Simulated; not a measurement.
## Tl₆SCl₄: ³⁷Cl NMR of the central transition

Cell: a Materials Project structure (computed, not necessarily an observed phase), taken as it stands.

```cif
data_structure
_symmetry_space_group_name_H-M 'P 1'
_symmetry_Int_Tables_number 1
_cell_length_a 8.5128
_cell_length_b 8.5128
_cell_length_c 9.2712
_cell_angle_alpha 90.000
_cell_angle_beta 90.000
_cell_angle_gamma 90.000
_cell_volume 671.86
loop_
_atom_site_label
_atom_site_type_symbol
_atom_site_fract_x
_atom_site_fract_y
_atom_site_fract_z
_atom_site_occupancy
Tl1 Tl 0.67577 0.88892 0.50000 1
Tl2 Tl 0.32423 0.11108 0.50000 1
Tl3 Tl 0.61108 0.82423 0.00000 1
Tl4 Tl 0.11108 0.67577 0.50000 1
Tl5 Tl 0.88892 0.32423 0.50000 1
Tl6 Tl 0.17577 0.61108 0.00000 1
Tl7 Tl 0.82423 0.38892 0.00000 1
Tl8 Tl 0.38892 0.17577 0.00000 1
Tl9 Tl 0.00000 0.00000 0.80575 1
Tl10 Tl 0.50000 0.50000 0.69425 1
Tl11 Tl 0.00000 0.00000 0.19425 1
Tl12 Tl 0.50000 0.50000 0.30575 1
S13 S 0.00000 0.00000 0.50000 1
S14 S 0.50000 0.50000 0.00000 1
Cl15 Cl 0.17217 0.32783 0.75000 1
Cl16 Cl 0.67217 0.17217 0.75000 1
Cl17 Cl 0.32783 0.82783 0.75000 1
Cl18 Cl 0.82783 0.67217 0.75000 1
Cl19 Cl 0.82783 0.67217 0.25000 1
Cl20 Cl 0.32783 0.82783 0.25000 1
Cl21 Cl 0.67217 0.17217 0.25000 1
Cl22 Cl 0.17217 0.32783 0.25000 1
```

Atoms are numbered from 1 in the order listed; like atoms form one site, named after its first atom.

All values are calculated (DFT, PBE, plane waves and PAW, scalar-relativistic, 420 eV cutoff, Γ-centred 4×4×3 k-points, Fermi–Dirac smearing 0.02 eV), not measured.

³⁷Cl has I = 3/2 and Q = -63.93 mb (Pyykkö 2018); at 16.4 T its Larmor frequency is ν₀ = 57.0 MHz. Only the quadrupole interaction is simulated: positions count from each site's isotropic chemical shift, and J coupling is left out, as are shift anisotropy and dipolar coupling, which fast spinning averages.

Problem. Simulate the second-order pattern (fast magic-angle spinning, Gaussian broadening 0.1 kHz) of site Cl (8 Tl at 3.19–3.80 Å).

Solution. The calculation gives C_Q = -1.72 MHz and η = 0.80, so ν_Q = 0.859 MHz and the centre of gravity lies at -27.5 ppm (-1.57 kHz).

offset (kHz), height and a bar:
```
   -3.785          0 
   -3.682          0 
   -3.580          4 #
   -3.477          8 ##
   -3.375          8 ##
   -3.272         13 ####
   -3.170         18 ######
   -3.067         19 ######
   -2.965         20 ######
   -2.862         21 ######
   -2.760         22 #######
   -2.657         23 #######
   -2.555         24 #######
   -2.452         25 ########
   -2.350         27 ########
   -2.247         29 #########
   -2.145         31 #########
   -2.042         40 ############
   -1.940         77 #######################
   -1.837        100 ##############################
   -1.735         83 #########################
   -1.632         79 ########################
   -1.529         89 ###########################
   -1.427         78 #######################
   -1.324         62 ###################
   -1.222         54 ################
   -1.119         49 ###############
   -1.017         45 #############
   -0.914         41 ############
   -0.812         39 ############
   -0.709         37 ###########
   -0.607         35 ##########
   -0.504         33 ##########
   -0.402         32 #########
   -0.299         30 #########
   -0.197         29 #########
   -0.094         26 ########
    0.008          9 ###
    0.111          0 
    0.213          0
```

Without spin–orbit coupling the gradients at and beside Tl can be off by some per cent, at some sites by more.

Timing: a run of the calculation behind this (22 atoms in its input) took 77 s of wall time on one thread of Arm Neoverse V2. The command was `dft run input.yaml --threads 1 --pin off --max-ram 2560MiB --backend cpu --events-out ev --progress --plain --runs-dir out`. The host was shared with other jobs. The program was a development build.
